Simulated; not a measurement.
Runs of the program on InTe. The structure is cubic, space group Fm-3m (No. 225). Conventional cell: a = 6.160 Å, b = 6.160 Å, c = 6.160 Å, α = 90.00°, β = 90.00°, γ = 90.00°. Te (site symmetry m-3m) has 6 In at 3.08 Å as nearest neighbours. Around In (site symmetry m-3m) lie 6 Te at 3.08 Å.

```csv
task,level,spin,cell,k mesh,smearing,points for each segment of the path,gap on the mesh (eV),pressure (GPa),relaxed volume (Å³/atom)
band structure,LDA,off,as given,8 × 8 × 8,fermi-dirac 0.05 eV,14,none,-1.3,-
band structure,LDA,"SOC, no magnetisation",as given,6 × 6 × 6,fermi-dirac 0.05 eV,14,none,-1.3,-
single point,PBE,off,as given,8 × 8 × 8,gaussian 0.011 eV,-,none,3.1,-
relaxation of cell and atoms,PBE,off,relaxed,8 × 8 × 8,fermi-dirac 0.05 eV,-,-,0.0,31.18
relaxation of cell and atoms,LDA,off,relaxed,8 × 8 × 8,fermi-dirac 0.05 eV,-,-,0.0,(a)
```

Alike in all rows: potentials or basis built-in PAW; cutoff (eV) 420.

Q: Fill in the values left out.

A: (a) 28.46.

Caveats: the PAW data sets come from PBE, with cores solved anew for the run's functional, which leaves a small shift of forces and pressure (some runs); the plane-wave basis is chosen anew once the cell has moved, so the energies of steps on either side of that aren't comparable (some runs); spin-orbit coupling is left out, which moves the levels of the heavy elements (some runs).

A k mesh can miss the band edges, and rows without SOC leave out spin-orbit coupling on In, Te.

A gap of «none» marks a metal or a gap under the smearing width.

Wall time of the runs with 2 atoms in the input: PBE single point, 1.3 s; LDA cell relaxation, 3.2 s; LDA band structure, 3.6 s; PBE cell relaxation, 4.2 s; LDA band structure with spin-orbit coupling, 21 s. They ran on 2 threads of Arm Neoverse V1. Launch command: `dft run input.yaml --threads 2 --pin off --max-ram 5632MiB --backend cpu --events-out ev --progress --plain --runs-dir out`. This isn't a like-for-like benchmark. The hosts were shared, and the program was a development build.
